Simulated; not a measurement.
Input and command of a calculation (plane waves; scalar-relativistic PAW potentials unless the input names others):

```yaml
crystal:
  lattice:
    - [0.0, 2.00400023, 2.09555354]
    - [2.00400023, 0.0, 2.09555354]
    - [2.00400023, 2.00400023, 0.0]
  atoms:
    - { symbol: Al, position: [0.5, 0.5, 0.5] }
    - { symbol: "N", position: [0.0, 0.0, 0.0] }
basis:
  ecutwfc: 420
kpoints:
  mp_grid: { grid: [10, 10, 10] }
hamiltonian:
  xc: pbe
scf:
  occupations: { method: gaussian, width: 0.05 }
  max_iter: 5
output:
  forces: true
  eigenvalues: true
  stress: true
```

```bash
dft run input.yaml --threads 1 --pin off --max-ram 1228MiB --backend cpu --events-out ev --progress --plain --runs-dir out
```

Abridged log:
```
Basis set: ecut = 420 eV, 331 PW (Γ), exchange–correlation on 40×40×40 points (8 copies of the dense FFT grid, shifted against one another)
Bands: 8, of which v1, the nominal top of the filled ones, is band 4 counted from 1 (3 counted from 0)
Symmetry: 16 space group operations
k-points: 102 of 1000
SCF iter   1: F=—  HF=-923.899298 eV  |F-HF|=—  |Δ(HF+E_count)|=         —  Δρ=1.36e-3  dr2=7.42e-5  ethr=1.77e-3  ⟨swp⟩=4.4  Hψ=5567  notcnv=0
SCF iter   2: F=—  HF=-923.899381 eV  |F-HF|=—  |Δ(HF+E_count)|=   8.31e-5  Δρ=6.90e-4  dr2=1.82e-5  ethr=9.28e-7  ⟨swp⟩=2.0  Hψ=2043  notcnv=0
SCF iter   3: F=—  HF=-923.899429 eV  |F-HF|=—  |Δ(HF+E_count)|=   4.80e-5  Δρ=1.84e-4  dr2=5.04e-6  ethr=2.28e-7  ⟨swp⟩=2.1  Hψ=4069  notcnv=0
SCF iter   4: F=-923.899428 eV  HF=-923.899428 eV  |F-HF|=5.75e-8  |Δ(HF+E_count)|=   1.18e-6  Δρ=2.97e-5  dr2=9.18e-8  ethr=1.25e-9  ⟨swp⟩=3.2  Hψ=3634  notcnv=0
SCF 1 converged in 4 iterations: F = -923.899428 eV  dr2 = 9.18e-8
SCF converged after 4 iterations
Free energy (F): -923.899428 eV
Harris-Foulkes:  -923.899428 eV  (|F-HF|=5.75e-8)
Internal energy: -923.899428 eV  (E = F + TS)
E sigma→0 (E₀):  -923.899428 eV
Fermi energy:    13.230914 eV
--- Forces (eV/Å), atoms counted from 1 ---
  atom   1  Al     0.00000000     0.00000000     0.00000000
  atom   2  N      0.00000000     0.00000000     0.00000000
--- Stress (GPa, compression-positive) ---
        4.968820       0.000000       0.000000
        0.000000       4.968820       0.000000
        0.000000       0.000000      -5.851033
  P = ⅓ Tr σ = 1.3622 GPa (13.622 kbar)
```

One setting here is unusual or wrong in general: too few SCF iterations (scf.max_iter: not typed → 5). For this cell it did little harm to the result: the run converged in 4 SCF iterations (reference: 6) with an energy at zero smearing within 0.01 meV/atom of the reference's, pressure 1.36 GPa, largest force 0.000 eV/Å, gap on the mesh 4.15 eV. A reference run from the same start on usual settings converged with pressure 1.36 GPa, largest force 0.000 eV/Å, gap on the mesh 4.15 eV.

The run took 0.78 s on 1 thread of Intel(R) Xeon(R) 6975P-C (Granite Rapids), with other jobs on the host, peak memory 0.32 GiB.